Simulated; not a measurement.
# RbNdO2 (R-3m): equation of state

How stiff is RbNdO2 in PBE, and what volume does it want? The cell is scaled to several volumes.

Everything below comes from runs of the program. Logs are shortened: lines on timing, memory, paths and dates and some standing lists are left out, and cuts for length are marked.

### 1 The crystal as given

Symmetry: R-3m, No. 166, trigonal system. Conventional cell: a = 3.638 Å, b = 3.638 Å, c = 19.580 Å, α = 90.00°, β = 90.00°, γ = 120.00°. Around Nd (site symmetry -3m) lie 6 O at 2.35 Å. Rb (site symmetry -3m) has 6 O at 3.06 Å as nearest neighbours. O (site symmetry 3m) is surrounded by 3 Nd at 2.35 Å.

### 2 Single point, PBE, collinear spin, ferromagnetic start, 17.58 Å³/atom (volume scaled by 0.94)

Contents of input.yaml:

```yaml
crystal:
  lattice:
    - [1.7818671318, 1.0287614682, 6.3934320029]
    - [-1.7818671318, 1.0287614682, 6.3934320029]
    - [0.0, -2.0575229363, 6.3934320029]
  atoms:
    - { symbol: Nd, position: [0.5, 0.5, 0.5], spin: 3.0 }
    - { symbol: Rb, position: [0.0, 0.0, 0.0] }
    - { symbol: O, position: [0.78, 0.78, 0.78] }
    - { symbol: O, position: [0.22, 0.22, 0.22] }
hamiltonian:
  xc: pbe
  pseudopotentials: { kind: paw }
magnetization:
  spin_polarized: true
kpoints:
  mp_grid: { grid: [9, 9, 9] }
scf:
  occupations: { method: fermi_dirac, width: 0.05 }
output:
  forces: true
  stress: true
  eigenvalues: true
  write_density: true
  write_potential: true
  elf: true
  volumetric_format: npy
```

Potentials or basis: built-in PAW.

On the command line:

```sh
$ dft run input.yaml --threads 2 --pin off --max-ram 5120MiB --backend cpu --events-out ev --progress --plain --runs-dir out
```

The log of the run:

```text
Warning: where this run starts from atoms, the 4f shell of Nd (site 0, from 0) starts with a moment of 3.13 μB, by Hund's first rule and in the place of the 3.00 μB that the deck gives it, the electrons of either spin spread evenly over its orbitals. The first iterations hold it so, then one of them chooses the order of the orbitals in the run's own bands; that SCF has its whole band count from the start. To start from spheres of the given moment, with no order chosen, type scf.initial_density.shell_occupations: []
Warning: RAYON_NUM_THREADS=2 ignored (pool sized by the plan → 2); use --threads N
basis.fft_grid_basis auto: the FFT boxes are laid along the combinations [[1, -1, 0], [0, 1, 0], [0, -1, 1]] of the cell's own vectors, 3.564, 6.716 and 3.564 Å long. The dense box has 24×45×24 points. Along the cell's own vectors, as sized, it would have 45×45×45, 3.52 times as many. Of the 12 symmetry operations that the crystal satisfies within crystal.symmetry.tolerance (time reversal apart; of a slab, those that keep its plane) the dense box along the cell's own vectors carries 12, and the one as laid loses 8 of those. basis.fft_grid_basis: typed keeps the cell's own vectors: state it where this run's energies or levels are differenced outside the engine with another run's, or held beside a run that keeps those vectors. Those combinations have planes normal to reciprocal vector 3, as the cell's own vectors have. Each planar average written beside output.write_density, output.write_potential has a row for each plane of the box: 24. The volumetric files lie along those combinations, not along the cell's own vectors: a cube or XSF file states them, and fields.json those of NumPy files.
band count auto-derived: 26 (N_el = 35.0; filled up to band 18; 23 by the electrons, moments and atoms)
Engine: dft, x86_64-unknown-linux-gnu
Pseudopotentials: kind: paw
Pseudopotential: Nd, paw, valence charge 14, recommended cutoff 420 eV (normal), Nd.paw
Pseudopotential: Rb, paw, valence charge 9, recommended cutoff 420 eV (normal), Rb.paw
Pseudopotential: O, paw, valence charge 6, recommended cutoff 420 eV (normal), O.paw
Functional definition: PBE
  parameter kappa = 0.804
  parameter beta = 0.06672455060314922
  exchange = pbe_x(kappa = kappa, mu = beta*pi^2/3)
  correlation = pbe_c(beta = beta)
Crystal: 4 atoms, lattice volume = 70.319 Å³
Basis set: ecut = 420 eV, 1347 PW (Γ), FFT grids on a1−a2, a2, −a2+a3, exchange–correlation on 48×90×48 points (8 copies of the dense FFT grid, shifted against one another)
Bands: 26, of which v1, the nominal top of the filled ones, is band 18 counted from 1 (17 counted from 0)
Symmetry: 12 space group operations
Space group: R-3m (ITA 166), of the structure as read, at distance tolerance 4.1e-5 Å
Magnetic group: BNS 166.97 (UNI 1327), of the structure as read, at distance tolerance 4.1e-5 Å
k-points: 85 of 729
Non-local potential: Nd, projectors of the file, l = 0: 3, l = 1: 2, l = 2: 2, l = 3: 3
Non-local potential: Rb, projectors of the file, l = 0: 3, l = 1: 2, l = 2: 2
Non-local potential: O, projectors of the file, l = 0: 2, l = 1: 2, l = 2: 1
PAW form: soft (Blöchl's): semilocal exchange-correlation on the pseudo side does not see the compensation charge
PAW one-centre angular grid: Nd, 590 points (default); XC on 64 Gauss nodes
PAW one-centre angular grid: Rb, 110 points (default); XC on 64 Gauss nodes
PAW one-centre angular grid: O, 110 points (default); XC on 64 Gauss nodes
Initial density: superposition of atomic densities (chi_scale 0.1, normalization cell, long waves kept (reshape's long-wave potential 0.16 eV rms))
Initial wavefunctions: pseudopotential atomic-orbital guess
Functional: x = pbe(κ = 0.804, μ = 0.2195149727645171), c = pbe(β = 0.06672455060314922)
SCF iter   1: F=—  HF=-11739.252682 eV  |F-HF|=—  |Δ(HF+E_count)|=         —  Δρ=5.05e-2 (↑5.05e-2 ↓4.82e-2)  dr2=3.36e0  dr2_m=6.98e-1  M=2.999 μB ∫|m|=3.257 μB  β_m=0.30  ethr=3.10e-3  ⟨swp⟩=6.4  Hψ=22445  notcnv=0
preconditioner: auto → Kerker (q_TF=auto, 2.429 Å⁻¹)  [metal: Δε(μ)=0.036 eV  Ē_g=10.758 eV  σ=0.050 eV  W_gap=0.18  n_scr=22 (ndim 8)  ℏωp=24.7 eV  f_vac=0.000  D(μ)=8.45/eV (n_scr^D=122)]
spin=Collinear: Kerker preconditioning applied to the charge; magnetization (m = ρ↑ − ρ↓) channel mixes plain (no charge-response kernel on spin).
SCF iter   2: F=—  HF=-11737.948681 eV  |F-HF|=—  |Δ(HF+E_count)|=    1.30e0  Δρ=2.87e-2 (↑2.87e-2 ↓2.87e-2)  dr2=9.26e-1  dr2_m=3.52e-1  M=3.000 μB ∫|m|=3.236 μB  β_m=0.45  ethr=3.10e-3  ⟨swp⟩=2.3  Hψ=8363  notcnv=0  defer=188
SCF iter   3: F=—  HF=-11737.759727 eV  |F-HF|=—  |Δ(HF+E_count)|=   1.89e-1  Δρ=1.19e-2 (↑1.19e-2 ↓1.13e-2)  dr2=2.87e-1  dr2_m=4.92e-2  M=3.000 μB ∫|m|=3.255 μB  β_m=0.64  ethr=2.65e-3  ⟨swp⟩=2.8  Hψ=8377  notcnv=0  defer=183
SCF iter   4: F=—  HF=-11737.676139 eV  |F-HF|=—  |Δ(HF+E_count)|=   8.36e-2  Δρ=3.37e-3 (↑2.83e-3 ↓3.37e-3)  dr2=5.37e-2  dr2_m=1.73e-3  M=3.000 μB ∫|m|=3.291 μB  β_m=0.82  ethr=8.21e-4  ⟨swp⟩=3.1  Hψ=9294  notcnv=0  defer=183
SCF iter   5: F=—  HF=-11737.683545 eV  |F-HF|=—  |Δ(HF+E_count)|=   7.41e-3  Δρ=1.81e-3 (↑1.81e-3 ↓8.40e-4)  dr2=9.79e-3  dr2_m=3.36e-4  M=3.000 μB ∫|m|=3.303 μB  β_m=0.87  ethr=1.53e-4  ⟨swp⟩=2.9  Hψ=8575  notcnv=0  defer=183
SCF iter   6: F=—  HF=-11737.683710 eV  |F-HF|=—  |Δ(HF+E_count)|=         —  Δρ=2.18e-2 (↑2.18e-2 ↓6.94e-4)  dr2=5.89e-2  dr2_m=7.65e-2  M=3.000 μB ∫|m|=3.226 μB  β_m=0.87  ethr=2.80e-5  ⟨swp⟩=2.4  Hψ=8979  notcnv=0  defer=183
Mixer restart at iter 6: flushing history
iteration 6: the lowest order of the open f orbitals that was found in this iteration's bands is taken; the next order that was found lies 66 meV over it there
SCF iter   7: F=—  HF=-11738.031220 eV  |F-HF|=—  |Δ(HF+E_count)|=         —  Δρ=3.90e-3 (↑3.90e-3 ↓2.36e-3)  dr2=7.37e-3  dr2_m=2.33e-3  M=3.000 μB ∫|m|=3.200 μB  β_m=0.87  ethr=2.80e-5  ⟨swp⟩=3.2  Hψ=9268  notcnv=0  defer=183
Mixer restart at iter 7: flushing history
SCF iter   8: F=—  HF=-11738.045194 eV  |F-HF|=—  |Δ(HF+E_count)|=         —  Δρ=2.13e-3 (↑2.13e-3 ↓1.01e-3)  dr2=6.88e-3  dr2_m=2.66e-4  M=3.000 μB ∫|m|=3.180 μB  β_m=0.87  ethr=2.11e-5  ⟨swp⟩=2.1  Hψ=8916  notcnv=0  defer=181
Mixer restart at iter 8: flushing history
SCF iter   9: F=—  HF=-11738.045335 eV  |F-HF|=—  |Δ(HF+E_count)|=   1.41e-4  Δρ=1.64e-3 (↑1.29e-3 ↓1.64e-3)  dr2=4.31e-3  dr2_m=3.41e-5  M=3.000 μB ∫|m|=3.175 μB  β_m=0.71  ethr=1.97e-5  ⟨swp⟩=2.1  Hψ=7992  notcnv=0  defer=177
SCF iter  10: F=—  HF=-11738.044418 eV  |F-HF|=—  |Δ(HF+E_count)|=   9.16e-4  Δρ=4.29e-4 (↑4.29e-4 ↓1.88e-4)  dr2=6.28e-4  dr2_m=2.60e-5  M=3.000 μB ∫|m|=3.173 μB  β_m=0.86  ethr=1.23e-5  ⟨swp⟩=2.0  Hψ=6208  notcnv=0  defer=178
SCF iter  11: F=—  HF=-11738.044405 eV  |F-HF|=—  |Δ(HF+E_count)|=   1.33e-5  Δρ=1.15e-4 (↑1.15e-4 ↓9.69e-5)  dr2=1.56e-4  dr2_m=1.25e-6  M=3.000 μB ∫|m|=3.169 μB  β_m=0.89  ethr=1.80e-6  ⟨swp⟩=2.3  Hψ=6421  notcnv=0  defer=177
SCF iter  12: F=—  HF=-11738.044380 eV  |F-HF|=—  |Δ(HF+E_count)|=   2.54e-5  Δρ=7.82e-5 (↑7.82e-5 ↓4.61e-5)  dr2=3.11e-5  dr2_m=6.51e-7  M=3.000 μB ∫|m|=3.168 μB  β_m=0.85  ethr=4.46e-7  ⟨swp⟩=2.4  Hψ=5750  notcnv=0  defer=176
SCF iter  13: F=—  HF=-11738.045576 eV  |F-HF|=—  |Δ(HF+E_count)|=   1.20e-3  Δρ=3.28e-5 (↑3.28e-5 ↓2.00e-5)  dr2=2.29e-6  dr2_m=2.64e-7  M=3.000 μB ∫|m|=3.168 μB  β_m=0.93  ethr=8.88e-8  ⟨swp⟩=2.0  Hψ=7410  notcnv=0  defer=176
SCF iter  14: F=—  HF=-11738.045577 eV  |F-HF|=—  |Δ(HF+E_count)|=   4.78e-7  Δρ=6.86e-6 (↑6.86e-6 ↓4.72e-6)  dr2=1.24e-7  dr2_m=5.72e-9  M=3.000 μB ∫|m|=3.168 μB  β_m=0.96  ethr=6.54e-9  ⟨swp⟩=2.3  Hψ=6354  notcnv=0  defer=176
SCF iter  15: F=-11738.045577 eV  HF=-11738.045577 eV  |F-HF|=3.37e-9  |Δ(HF+E_count)|=   3.89e-8  Δρ=3.00e-6 (↑3.00e-6 ↓1.60e-6)  dr2=1.31e-8  dr2_m=7.62e-10  M=3.000 μB ∫|m|=3.168 μB  ethr=2.86e-10  ⟨swp⟩=11.3  Hψ=34244  notcnv=0
SCF 1 converged in 15 iterations: F = -11738.045577 eV  dr2 = 1.31e-8
SCF converged after 15 iterations
Magnetization: 3.0000 μB (19.0000 up, 16.0000 down)
Absolute magnetization: 3.1672 μB (∫|ρ↑−ρ↓|, with the PAW one-centre terms)
Spin contamination: 0.0101 ħ² per cell (⟨S²⟩ above its minimum at these occupations)
Per-site moments (μB) at R_I (Å): [(2.851680874136341, 0.9478371769392332), (0.006204763071467388, 1.2346548164663655), (-0.03809408683078951, 0.9478371769392332), (-0.03809408683078918, 0.9478371769392332)]
Free energy (F): -11738.045577 eV
Harris-Foulkes:  -11738.045577 eV  (|F-HF|=3.37e-9)
Internal energy: -11738.044057 eV  (E = F + TS)
E sigma→0 (E₀):  -11738.044817 eV
Entropy (-TS):   -0.001519 eV (-0.380 meV/atom)
Fermi energy:    12.185446 eV
--- Per-component energies (eV) ---
  E_band       = -18.925834
  E_kinetic    = 917.089914
  E_local      = -2169.447847  (includes V_loc(G=0)·N_el)
  E_nonlocal   = 310.462983
  E_hartree    = 815.565606
  E_xc         = -510.432236
  E_vxc        = -577.798145  (∫ρ·V_xc dr)
  E_paw        = -8733.743546  (= ΣΔE_a)
  E_vpaw       = -130.371316  (= ΣTr[D̂ρ^β])
  E_aug_tail   = 0.004878  (compensation charges beyond the density's cutoff)
  E_ewald      = -2367.543809
  E_smearing   = -0.001519  (= −TS)
  E_closure    = 0.000000  (closes the sum)
  Σ components = -11738.045577   (vs F -11738.045577, Δ=0.00e0)
--- Forces (eV/Å), atoms counted from 1 ---
  atom   1  Nd    -0.00000000     0.00000000    -0.00000000
  atom   2  Rb    -0.00000000     0.00000000    -0.00000000
  atom   3  O      0.00000000    -0.00000000    -1.76087886
  atom   4  O     -0.00000000     0.00000000     1.76087886
  max |Σ_I F_I| component: 5.66e-29 eV/Å
--- Stress (GPa, compression-positive) ---
       12.442589       0.000000      -0.000000
        0.000000      12.442589      -0.000000
       -0.000000      -0.000000       8.378070
  P = ⅓ Tr σ = 11.0877 GPa (110.877 kbar)
--- Band table (eV; the first three rows and the last of 170) ---
[... 4 lines left out ...]
```

Wall time 14 s (2 threads of AMD EPYC 9B14 (Zen 4), shared host); peak memory 0.57 GiB.

What came out:

| Item | Value |
| --- | --- |
| Free energy | -11738.0456 eV |
| Pressure | 11.1 GPa |
| Band gap on the k mesh | 0.37 eV, direct |
| Net moment | 3.00 μB per cell |
| Absolute moment | 3.17 μB per cell |
| Site moments | Nd +2.85; Rb +0.01; O -0.04 μB |

Caveat: the magnetic or orbital state may not be the lowest; odd divisions of the mesh miss points on the zone boundary, where band edges often lie, so the gap on the mesh can be too wide; the pressure holds a Pulay correction of +0.4 GPa for the finite cutoff; spin-orbit coupling is left out, which moves the levels of the heavy elements; without U or exact exchange the f levels are misplaced, which can close gaps and shift moments and volumes.

(Continued in part 2 of 2.)
